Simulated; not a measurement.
# Bands of V$_{2}$H

```
V H
1.0
     2.21345   -1.46955    0.00000
     2.21345    1.46955    0.00000
    -0.56451    0.00000    4.39284
V H
2 1
Direct
  0.26961 0.26961 0.73227
  0.73039 0.73039 0.26773
  0.00000 0.00000 0.00000
```

Atom numbers follow the list: V1, V2, H3.

Conventional cell: a = 4.427 Å, b = 2.939 Å, c = 4.429 Å, α = 90.00°, β = 97.32°, γ = 90.00°. V (atom 1) has 1 H at 1.79 Å as nearest neighbours. H (atom 3) has 2 V at 1.79 Å as nearest neighbours.

The cell is the one relaxed in the Materials Project (mp-642644), not relaxed further here; entries there can be hypothetical.

Spin polarisation is left out, and whether a magnetic state lies lower isn't shown here.

Theory: DFT, PBE, all-electron LAPW, scalar-relativistic.

Settings: a Γ-centred 15×15×8 k mesh, Fermi–Dirac smearing of 0.03 eV, basis error target 1 meV/atom, no spin polarisation.

Points in fractions of the reciprocal vectors of this cell: Γ (0, 0, 0), C (-0.362, 0.362, 0), C2 (-0.638, -0.362, 0), Y2 (-0.5, -0.5, 0), M2 (-0.5, -0.5, 0.5), D (-0.652, -0.348, 0.5), D2 (-0.348, 0.348, 0.5), A (0, 0, 0.5). The path joins them by straight lines in the order Γ–C–C2–Y2–Γ–M2–D–D2–A; legs that retrace an earlier one aren't tabulated. Energies are in eV from the Fermi level.

(1) Is there a gap?

(2) List the levels between -8 and 1 eV at the symmetry points.

Results:

(1) none: with an odd electron count and no spin polarisation the bands can't all be full, a metal in this set-up (spin order or a larger cell could open a gap).

(2) 
Γ: -3.45, -1.48, -0.99, 0.01, 0.14, 0.69
C: -6.25, -2.32, -2.28, -1.61, -1.03, 0.67
C2: -6.25, -2.32, -2.28, -1.61, -1.03, 0.67
Y2: -6.49, -3.41, -2.88, -1.06, -0.88, 0.89
M2: -6.34, -2.58, -2.06, -1.89, 0.31, 0.47, 0.98
D: -6.18, -1.87, -1.58, -1.56, -1.25, -0.84
D2: -6.18, -1.87, -1.58, -1.56, -1.25, -0.84
A: -4.80, -1.43, -0.57, -0.18, 0.12

The run behind this (3 atoms in its input) took 2.2 min (wall time) on one thread (processor not recorded). The program was a development build.
